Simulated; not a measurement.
# ThAs (Fm-3m): equation of state

Aim: energy against volume of ThAs in PBE, for its equilibrium volume and stiffness.

Everything below comes from runs of the program. Logs are shortened: lines on timing, memory, paths and dates and some standing lists are left out, and cuts for length are marked.

### 1 Starting point

The structure is cubic, space group Fm-3m (No. 225). The conventional cell has a = 5.972 Å, b = 5.972 Å, c = 5.972 Å, α = 90.00°, β = 90.00°, γ = 90.00°. Around Th (site symmetry m-3m) lie 6 As at 2.99 Å. Around As (site symmetry m-3m) lie 6 Th at 2.99 Å.

### 2 Single point, PBE, 25.56 Å³/atom (volume scaled by 0.96)

Input file input.yaml:

```yaml
crystal:
  lattice:
    - [0.0, 2.9456437016, 2.9456437016]
    - [2.9456437016, 0.0, 2.9456437016]
    - [2.9456437016, 2.9456437016, 0.0]
  atoms:
    - { symbol: Th, position: [0.0, 0.0, 0.0] }
    - { symbol: As, position: [0.5, 0.5, 0.5] }
hamiltonian:
  xc: pbe
  pseudopotentials: { kind: paw }
kpoints:
  mp_grid: { grid: [8, 8, 8] }
scf:
  occupations: { method: fermi_dirac, width: 0.05 }
output:
  forces: true
  stress: true
  eigenvalues: true
  write_density: true
  write_potential: true
  elf: true
  volumetric_format: npy
```

Potentials or basis: built-in PAW.

Run with:

```bash
$ dft run input.yaml --threads 2 --pin off --max-ram 5120MiB --backend cpu --events-out ev --progress --plain --runs-dir out
```

The log of the run:

```text
Warning: RAYON_NUM_THREADS=2 ignored (pool sized by the plan → 2); use --threads N
Engine: dft, aarch64-unknown-linux-gnu
Pseudopotentials: kind: paw
Pseudopotential: Th, paw, valence charge 12, recommended cutoff 420 eV (normal), Th.paw
Pseudopotential: As, paw, valence charge 15, recommended cutoff 420 eV (normal), As.paw
Functional definition: PBE
  parameter kappa = 0.804
  parameter beta = 0.06672455060314922
  exchange = pbe_x(kappa = kappa, mu = beta*pi^2/3)
  correlation = pbe_c(beta = beta)
Crystal: 2 atoms, lattice volume = 51.118 Å³
Basis set: ecut = 420 eV, 965 PW (Γ), exchange–correlation on 60×60×60 points (8 copies of the dense FFT grid, shifted against one another)
Bands: 18, of which v1, the nominal top of the filled ones, is band 14 counted from 1 (13 counted from 0)
Symmetry: 48 space group operations
Space group: Fm-3m (ITA 225), of the structure as read, at distance tolerance 3.7e-5 Å
k-points: 29 of 512
Non-local potential: Th, projectors of the file, l = 0: 3, l = 1: 2, l = 2: 2, l = 3: 3
Non-local potential: As, projectors of the file, l = 0: 2, l = 1: 2, l = 2: 3, l = 3: 1
PAW form: soft (Blöchl's): semilocal exchange-correlation on the pseudo side does not see the compensation charge
PAW one-centre angular grid: Th, 590 points (default); XC on 64 Gauss nodes
PAW one-centre angular grid: As, 590 points (default); XC on 64 Gauss nodes
Initial density: superposition of atomic densities (neutral atoms: chi_scale 0, normalization atom), corrected by the library's trained network
Initial wavefunctions: pseudopotential atomic-orbital guess
Functional: x = pbe(κ = 0.804, μ = 0.2195149727645171), c = pbe(β = 0.06672455060314922)
SCF iter   1: F=—  HF=-18092.529604 eV  |F-HF|=—  |Δ(HF+E_count)|=         —  Δρ=1.26e-3  dr2=3.44e-4  ethr=1.77e-3  ⟨swp⟩=4.2  Hψ=2123  notcnv=0
preconditioner: auto → Kerker (q_TF=auto, 2.453 Å⁻¹)  [metal: Δε(μ)=0.079 eV  Ē_g=11.330 eV  σ=0.050 eV  W_gap=0.37  n_scr=14 (ndim 8)  ℏωp=20.1 eV  f_vac=0.000  D(μ)=1.79/eV (n_scr^D=14)]
SCF iter   2: F=—  HF=-18092.530001 eV  |F-HF|=—  |Δ(HF+E_count)|=   3.97e-4  Δρ=7.68e-4  dr2=1.50e-4  ethr=1.28e-6  ⟨swp⟩=2.8  Hψ=1191  notcnv=0
SCF iter   3: F=—  HF=-18092.530120 eV  |F-HF|=—  |Δ(HF+E_count)|=   1.20e-4  Δρ=2.07e-4  dr2=1.98e-5  ethr=5.57e-7  ⟨swp⟩=2.0  Hψ=889  notcnv=0
SCF iter   4: F=—  HF=-18092.530104 eV  |F-HF|=—  |Δ(HF+E_count)|=   1.63e-5  Δρ=8.10e-5  dr2=2.92e-6  ethr=7.35e-8  ⟨swp⟩=2.0  Hψ=882  notcnv=0
SCF iter   5: F=—  HF=-18092.530104 eV  |F-HF|=—  |Δ(HF+E_count)|=   2.10e-7  Δρ=2.21e-5  dr2=1.72e-7  ethr=1.08e-8  ⟨swp⟩=2.0  Hψ=886  notcnv=0
SCF iter   6: F=-18092.530104 eV  HF=-18092.530104 eV  |F-HF|=3.24e-10  |Δ(HF+E_count)|=   8.05e-8  Δρ=3.63e-6  dr2=7.89e-9  ethr=3.70e-10  ⟨swp⟩=9.1  Hψ=3660  notcnv=0
SCF 1 converged in 6 iterations: F = -18092.530104 eV  dr2 = 7.89e-9
SCF converged after 6 iterations
Free energy (F): -18092.530104 eV
Harris-Foulkes:  -18092.530104 eV  (|F-HF|=3.24e-10)
Internal energy: -18092.515998 eV  (E = F + TS)
E sigma→0 (E₀):  -18092.523051 eV
Entropy (-TS):   -0.014106 eV (-7.053 meV/atom)
Fermi energy:    14.539493 eV
--- Per-component energies (eV) ---
  E_band       = -184.061804
  E_kinetic    = 332.326462
  E_local      = -2093.555216  (includes V_loc(G=0)·N_el)
  E_nonlocal   = -511.515059
  E_hartree    = 1081.402443
  E_xc         = -469.993729
  E_vxc        = -259.395953  (∫ρ·V_xc dr)
  E_paw        = -13884.151923  (= ΣΔE_a)
  E_vpaw       = 185.275769  (= ΣTr[D̂ρ^β])
  E_aug_tail   = 0.000007  (compensation charges beyond the density's cutoff)
  E_ewald      = -2547.028983
  E_smearing   = -0.014106  (= −TS)
  E_closure    = 0.000000  (closes the sum)
  Σ components = -18092.530104   (vs F -18092.530104, Δ=0.00e0)
--- Forces (eV/Å), atoms counted from 1 ---
  atom   1  Th    -0.00000000     0.00000000    -0.00000000
  atom   2  As     0.00000000    -0.00000000    -0.00000000
  max |Σ_I F_I| component: 7.89e-31 eV/Å
--- Stress (GPa, compression-positive) ---
        6.908377       0.000000      -0.000000
        0.000000       6.908377      -0.000000
        0.000000       0.000000       6.908377
  P = ⅓ Tr σ = 6.9084 GPa (69.084 kbar)
--- Band table (eV; the first three rows and the last of 29) ---
  k-point 0: bands = ["-25.1030", "-20.5927", "-20.5927", "-20.5714", "-20.5714", "-20.5714", "-2.8599", "-2.8599", "-2.8599", "2.8049", "12.9672", "12.9672", "12.9672", "14.6967", "14.6967", "14.6967", "15.6786", "15.9365"]
  k-point 1: bands = ["-25.0974", "-20.5929", "-20.5929", "-20.5714", "-20.5714", "-20.5714", "-3.0414", "-2.8677", "-2.8677", "3.1211", "12.1673", "12.5297", "12.5297", "14.5673", "14.9106", "14.9106", "16.1433", "16.2527"]
  k-point 2: bands = ["-25.0839", "-20.5932", "-20.5932", "-20.5713", "-20.5711", "-20.5711", "-3.4263", "-2.8865", "-2.8865", "3.8704", "10.8128", "11.8000", "11.8000", "14.6436", "15.4081", "15.4081", "16.6148", "16.6148"]
  k-point 28: bands = ["-25.0554", "-20.5931", "-20.5877", "-20.5710", "-20.5710", "-20.5701", "-3.3727", "-3.3727", "-3.2390", "3.9570", "10.9295", "12.2231", "12.2231", "15.1459", "15.1459", "16.5425", "16.5425", "16.7176"]
```

Wall time 1.4 s (2 threads of Arm Neoverse V1, shared host); peak memory 0.34 GiB.

What came out:

```yaml
Free_energy: -18092.5301 eV
Pressure: 6.9 GPa
Band_gap_on_the_k_mesh: none (metal or under the smearing width)
```

Caveat: spin-orbit coupling is left out, which moves the levels of the heavy elements.

### 3 Single point, PBE, 26.09 Å³/atom (volume scaled by 0.98)

Input file input.yaml:

```yaml
crystal:
  lattice:
    - [0.0, 2.9659591277, 2.9659591277]
    - [2.9659591277, 0.0, 2.9659591277]
    - [2.9659591277, 2.9659591277, 0.0]
  atoms:
    - { symbol: Th, position: [0.0, 0.0, 0.0] }
    - { symbol: As, position: [0.5, 0.5, 0.5] }
hamiltonian:
  xc: pbe
  pseudopotentials: { kind: paw }
kpoints:
  mp_grid: { grid: [8, 8, 8] }
scf:
  occupations: { method: fermi_dirac, width: 0.05 }
output:
  forces: true
  stress: true
  eigenvalues: true
```

Potentials or basis: built-in PAW.

Run with:

```bash
$ dft run input.yaml --threads 2 --pin off --max-ram 5120MiB --backend cpu --events-out ev --progress --plain --runs-dir out
```

It took 0.99 s on 2 threads of Arm Neoverse V1, shared host; peak memory 0.34 GiB.

The run converged. Its results:

| Property | Result |
| --- | --- |
| Free energy | -18092.5674 eV |
| Pressure | 4.4 GPa |
| Band gap on the k mesh | none (metal or under the smearing width) |

Caveat: spin-orbit coupling is left out, which moves the levels of the heavy elements.

### 4 Single point, PBE, 26.62 Å³/atom

input.yaml: that of step 3 with these lines changed.

```diff
@@ -2,5 +2,5 @@
   lattice:
-    - [0.0, 2.9659591277, 2.9659591277]
-    - [2.9659591277, 0.0, 2.9659591277]
-    - [2.9659591277, 2.9659591277, 0.0]
+    - [0.0, 2.986, 2.986]
+    - [2.986, 0.0, 2.986]
+    - [2.986, 2.986, 0.0]
   atoms:
```

Run with:

```bash
$ dft run input.yaml --threads 2 --pin off --max-ram 5120MiB --backend cpu --events-out ev --progress --plain --runs-dir out
```

Run time: 0.99 s. Hardware: 2 threads of Arm Neoverse V1, shared host; peak memory 0.34 GiB.

Results (log left out):

```yaml
Free_energy: -18092.5886 eV
Pressure: 2.1 GPa
Band_gap_on_the_k_mesh: none (metal or under the smearing width)
```

Caveat: spin-orbit coupling is left out, which moves the levels of the heavy elements.

### 5 Single point, PBE, 27.16 Å³/atom (volume scaled by 1.02)

input.yaml: that of step 4 with these lines changed.

```diff
@@ -2,5 +2,5 @@
   lattice:
-    - [0.0, 2.986, 2.986]
-    - [2.986, 0.0, 2.986]
-    - [2.986, 2.986, 0.0]
+    - [0.0, 3.0057754107, 3.0057754107]
+    - [3.0057754107, 0.0, 3.0057754107]
+    - [3.0057754107, 3.0057754107, 0.0]
   atoms:
@@ -19 +19,5 @@
   eigenvalues: true
+  write_density: true
+  write_potential: true
+  elf: true
+  volumetric_format: npy
```

Run with:

```bash
$ dft run input.yaml --threads 2 --pin off --max-ram 5120MiB --backend cpu --events-out ev --progress --plain --runs-dir out
```

It took 1.4 s on 2 threads of Arm Neoverse V1, shared host; peak memory 0.35 GiB.

It converged, with:

* Free energy: -18092.5952 eV
* Pressure: 0.0 GPa
* Band gap on the k mesh: none (metal or under the smearing width)

Caveat: spin-orbit coupling is left out, which moves the levels of the heavy elements.

### 6 Single point, PBE, 27.69 Å³/atom (volume scaled by 1.04)

Input file input.yaml:

```yaml
crystal:
  lattice:
    - [0.0, 3.0252939798, 3.0252939798]
    - [3.0252939798, 0.0, 3.0252939798]
    - [3.0252939798, 3.0252939798, 0.0]
  atoms:
    - { symbol: Th, position: [0.0, 0.0, 0.0] }
    - { symbol: As, position: [0.5, 0.5, 0.5] }
hamiltonian:
  xc: pbe
  pseudopotentials: { kind: paw }
kpoints:
  mp_grid: { grid: [8, 8, 8] }
scf:
  occupations: { method: fermi_dirac, width: 0.05 }
output:
  forces: true
  stress: true
  eigenvalues: true
```

Potentials or basis: built-in PAW.

Run with:

```bash
$ dft run input.yaml --threads 2 --pin off --max-ram 5120MiB --backend cpu --events-out ev --progress --plain --runs-dir out
```

The log of the run:

```text
Warning: RAYON_NUM_THREADS=2 ignored (pool sized by the plan → 2); use --threads N
[... 9 set-up lines as earlier in the session ...]
Crystal: 2 atoms, lattice volume = 55.377 Å³
Basis set: ecut = 420 eV, 1067 PW (Γ), exchange–correlation on 60×60×60 points (8 copies of the dense FFT grid, shifted against one another)
Bands: 18, of which v1, the nominal top of the filled ones, is band 14 counted from 1 (13 counted from 0)
[... 1 set-up line as earlier in the session ...]
Space group: Fm-3m (ITA 225), of the structure as read, at distance tolerance 3.8e-5 Å
k-points: 29 of 512
[... 8 set-up lines as earlier in the session ...]
SCF iter   1: F=—  HF=-18092.588661 eV  |F-HF|=—  |Δ(HF+E_count)|=         —  Δρ=1.19e-3  dr2=3.71e-4  ethr=1.77e-3  ⟨swp⟩=4.1  Hψ=2086  notcnv=0
preconditioner: auto → Kerker (q_TF=auto, 2.420 Å⁻¹)  [metal: Δε(μ)=0.097 eV  Ē_g=11.174 eV  σ=0.050 eV  W_gap=0.45  n_scr=14 (ndim 8)  ℏωp=19.3 eV  f_vac=0.000  D(μ)=1.85/eV (n_scr^D=14)]
SCF iter   2: F=—  HF=-18092.588810 eV  |F-HF|=—  |Δ(HF+E_count)|=   1.48e-4  Δρ=6.73e-4  dr2=1.31e-4  ethr=1.37e-6  ⟨swp⟩=2.8  Hψ=1232  notcnv=0
SCF iter   3: F=—  HF=-18092.588899 eV  |F-HF|=—  |Δ(HF+E_count)|=   8.96e-5  Δρ=1.23e-4  dr2=5.43e-6  ethr=4.84e-7  ⟨swp⟩=2.0  Hψ=921  notcnv=0
SCF iter   4: F=—  HF=-18092.588902 eV  |F-HF|=—  |Δ(HF+E_count)|=   2.60e-6  Δρ=4.49e-5  dr2=6.32e-7  ethr=2.01e-8  ⟨swp⟩=3.0  Hψ=930  notcnv=0
SCF iter   5: F=—  HF=-18092.588902 eV  |F-HF|=—  |Δ(HF+E_count)|=   6.42e-7  Δρ=1.16e-5  dr2=8.60e-8  ethr=2.34e-9  ⟨swp⟩=2.0  Hψ=886  notcnv=0
SCF iter   6: F=-18092.588902 eV  HF=-18092.588902 eV  |F-HF|=8.87e-9  |Δ(HF+E_count)|=   8.19e-8  Δρ=4.68e-6  dr2=5.28e-9  ethr=3.19e-10  ⟨swp⟩=6.0  Hψ=2193  notcnv=0
SCF 1 converged in 6 iterations: F = -18092.588902 eV  dr2 = 5.28e-9
SCF converged after 6 iterations
Free energy (F): -18092.588902 eV
Harris-Foulkes:  -18092.588902 eV  (|F-HF|=8.87e-9)
Internal energy: -18092.574289 eV  (E = F + TS)
E sigma→0 (E₀):  -18092.581596 eV
Entropy (-TS):   -0.014613 eV (-7.306 meV/atom)
Fermi energy:    13.331951 eV
--- Per-component energies (eV) ---
  E_band       = -218.846853
  E_kinetic    = 328.064099
  E_local      = -2189.974059  (includes V_loc(G=0)·N_el)
  E_nonlocal   = -511.664655
  E_hartree    = 1113.408563
  E_xc         = -468.097227
  E_vxc        = -256.883797  (∫ρ·V_xc dr)
  E_paw        = -13884.340498  (= ΣΔE_a)
  E_vpaw       = 184.795366  (= ΣTr[D̂ρ^β])
  E_aug_tail   = 0.000007  (compensation charges beyond the density's cutoff)
  E_ewald      = -2479.970519
  E_smearing   = -0.014613  (= −TS)
  E_closure    = 0.000000  (closes the sum)
  Σ components = -18092.588902   (vs F -18092.588902, Δ=0.00e0)
--- Forces (eV/Å), atoms counted from 1 ---
  atom   1  Th    -0.00000000     0.00000000     0.00000000
  atom   2  As     0.00000000    -0.00000000    -0.00000000
  max |Σ_I F_I| component: 3.94e-31 eV/Å
--- Stress (GPa, compression-positive) ---
       -1.868529      -0.000000       0.000000
        0.000000      -1.868529      -0.000000
        0.000000       0.000000      -1.868529
  P = ⅓ Tr σ = -1.8685 GPa (-18.685 kbar)
--- Band table (eV; the first three rows and the last of 29) ---
  k-point 0: bands = ["-26.6378", "-21.8576", "-21.8576", "-21.8404", "-21.8404", "-21.8404", "-4.3716", "-4.3716", "-4.3716", "1.8048", "11.7670", "11.7670", "11.7670", "13.4940", "13.4940", "13.4940", "14.3545", "14.5823"]
  k-point 1: bands = ["-26.6342", "-21.8577", "-21.8577", "-21.8403", "-21.8403", "-21.8403", "-4.4982", "-4.3780", "-4.3780", "2.0542", "10.9868", "11.3702", "11.3702", "13.3727", "13.6859", "13.6859", "14.7429", "14.8417"]
  k-point 2: bands = ["-26.6254", "-21.8579", "-21.8579", "-21.8403", "-21.8401", "-21.8401", "-4.7765", "-4.3931", "-4.3931", "2.6616", "9.6973", "10.7013", "10.7013", "13.4305", "14.1236", "14.1236", "15.1228", "15.1228"]
  k-point 28: bands = ["-26.6065", "-21.8578", "-21.8548", "-21.8401", "-21.8401", "-21.8395", "-4.7509", "-4.7509", "-4.6434", "2.8000", "9.8522", "10.9223", "10.9223", "13.8640", "13.8640", "15.0524", "15.0524", "15.2010"]
```

Wall time 1.6 s (2 threads of Arm Neoverse V1, shared host); peak memory 0.34 GiB.

Results:

```yaml
Free_energy: -18092.5889 eV
Pressure: -1.9 GPa
Band_gap_on_the_k_mesh: none (metal or under the smearing width)
```

Caveat: spin-orbit coupling is left out, which moves the levels of the heavy elements.

### 7 Single point, PBE, 28.22 Å³/atom (volume scaled by 1.06)

input.yaml: that of step 6 with these lines changed.

```diff
@@ -2,5 +2,5 @@
   lattice:
-    - [0.0, 3.0252939798, 3.0252939798]
-    - [3.0252939798, 0.0, 3.0252939798]
-    - [3.0252939798, 3.0252939798, 0.0]
+    - [0.0, 3.0445638878, 3.0445638878]
+    - [3.0445638878, 0.0, 3.0445638878]
+    - [3.0445638878, 3.0445638878, 0.0]
   atoms:
```

Run with:

```bash
$ dft run input.yaml --threads 2 --pin off --max-ram 5120MiB --backend cpu --events-out ev --progress --plain --runs-dir out
```

It took 1.1 s on 2 threads of Arm Neoverse V1, shared host; peak memory 0.34 GiB.

Results (log left out):

| Property | Result |
| --- | --- |
| Free energy | -18092.5708 eV |
| Pressure | -3.5 GPa |
| Band gap on the k mesh | none (metal or under the smearing width) |

Caveat: spin-orbit coupling is left out, which moves the levels of the heavy elements.

### 8 Equation of state, PBE

This step only gathers the single runs of the series.

What came out:

- Equilibrium volume: 27.15 Å³/atom
- Bulk modulus: 100 GPa
- Pressure derivative of the bulk modulus: 4.4

Energy against volume, from the lowest point:
| volume (Å³/atom) | energy (meV/atom) |
| --- | --- |
| 25.559 | 32.57 |
| 26.091 | 13.93 |
| 26.624 | 3.34 |
| 27.156 | 0.00 |
| 27.689 | 3.17 |
| 28.221 | 12.21 |

Caveat: spin-orbit coupling is left out, which moves the levels of the heavy elements. Zero-point motion and thermal expansion aren't in these numbers.
